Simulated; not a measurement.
This SnGeN₂ structure is the end of a relaxation. The cell was found from a structure generator's guess, not taken from experiment.

Level of theory: DFT PBE, scalar-relativistic, plane waves, PAW. Cutoff 420 eV, Γ-centred mesh, Gaussian smearing, no spin polarisation.

```
Sn Ge N
1.0
     3.15312    0.00000    0.00000
     0.00000    3.15312    0.00000
     0.00000    0.00000   12.16809
Sn Ge N
1 1 2
Direct
  0.50000 0.50000 0.49324
  0.00000 0.00000 0.31763
  0.50000 0.50000 0.88025
  0.50000 0.50000 0.97079
```

Formation energies are uncorrected and refer to the elements' standard structures at the same level (N₂ as a molecule). The references include grey tin.

(1) Find its symmetry and describe it.

(2) How far does it lie from the elements in energy?

(3) Is it a metal?

Answers

(1) P4mm (No. 99). Conventional cell: a = 3.153 Å, c = 12.168 Å. Sn has 4 Ge at 3.09 Å and 4 Sn at 3.15 Å; Ge is surrounded by 4 Sn at 3.09 Å and 4 Ge at 3.15 Å; N on its first site has 1 N at 1.10 Å; around N on its second site lies 1 N at 1.10 Å.

(2) +0.21 eV/atom. It can't be a ground state, since the elements alone are lower.

(3) Yes, bands cross the Fermi level on the 14×14×4 mesh.

The last run used a 14×14×4 mesh (in the run's order of axes) for its 4-atom cell and Gaussian smearing of 0.10 eV. No dispersion correction is applied, so the spacing and binding between layers, chains or molecules are poorly described. A structure relaxed within its symmetry needn't be a true minimum. Another cell of SnGeN2 relaxed alike, in Ima2 (a Materials Project cell), lies 66 meV/atom lower, so this cell isn't the stable form at this level.

Wall time of the runs, where recorded: PBE single point (4 atoms), 4.9 s; PBE cell relaxation (4 runs, 4 to 8 atoms), 66 s to 13 min each. They ran on one thread of Intel Xeon at 2.7 GHz. Launch command: `dft run input.yaml --threads 1 --pin off --max-ram 2560MiB --backend cpu --events-out ev --progress --plain --runs-dir out`. The times give a sense of scale, and aren't a controlled comparison. The hosts were shared, so the times are rough. The program was a development build.
